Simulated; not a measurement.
## Calculated Cl-37 NMR of the central transition for Na₂CdCl₄

Cell: a computed structure from the Materials Project (it need not be an observed phase), atoms as given.

Space group Pbam (No. 55); a = 7.0048, b = 11.9426, c = 3.9302 Å.

```csv
site,Wyckoff,site symmetry,x,y,z
Na,4h,..m,0.0880,0.6835,0.5000
Cd,2a,..2/m,0.5000,0.5000,0.0000
Cl7,4h,..m,0.7480,0.5438,0.5000
Cl9,4g,..m,0.1259,0.2044,0.0000
```

One atom of each set is listed.

Method: Kohn–Sham DFT, PBE, plane waves and PAW, scalar-relativistic, 420 eV cutoff, Γ-centred 4×3×7 k-points, Fermi–Dirac smearing 0.02 eV.

Cl-37 has I = 3/2 and Q = -63.93 mb (Pyykkö 2018); at 9.4 T its Larmor frequency is ν₀ = 32.7 MHz. Only the quadrupole interaction is simulated: positions count from each site's isotropic chemical shift, and shift anisotropy, dipolar and J coupling are left out.

Q: What does the Cl-37 spectrum (static powder) show for each site?

A: 

```tsv
site	first shell	C_Q (MHz)	η	P_Q (MHz)	δ_QIS (ppm)	breadth (kHz)
Cl7	2 Cd at 2.67 Å, 2 Na at 2.91–2.95 Å	9.49	0.25	9.58	-2150	437
Cl9	1 Cd at 2.60 Å, 4 Na at 2.81–2.82 Å	-8.76	0.03	8.77	-1799	314
```

δ_QIS = −(ν_Q²/30ν₀²)[I(I+1) − 3/4](1 + η²/3) × 10⁶ ppm with ν_Q = 3|C_Q|/[2I(2I−1)]; it falls as 1/B₀² in ppm, and the breadth as 1/B₀ in kHz.

At Cl9 V_zz points along its shortest bond, to Cd (within 3°).

Without spin–orbit coupling (the program notes it for Cd) the gradients can shift by some per cent, and by up to a factor of two, as the program warns.

Hardware: 1 thread of Arm Neoverse V1 (aarch64; 8 cores open to the job, memory cap 2.5 GiB, no GPU), a shared host with a load of 0.8 a core. Wall time 52 s, CPU time 52 s, peak memory 0.79 GiB.
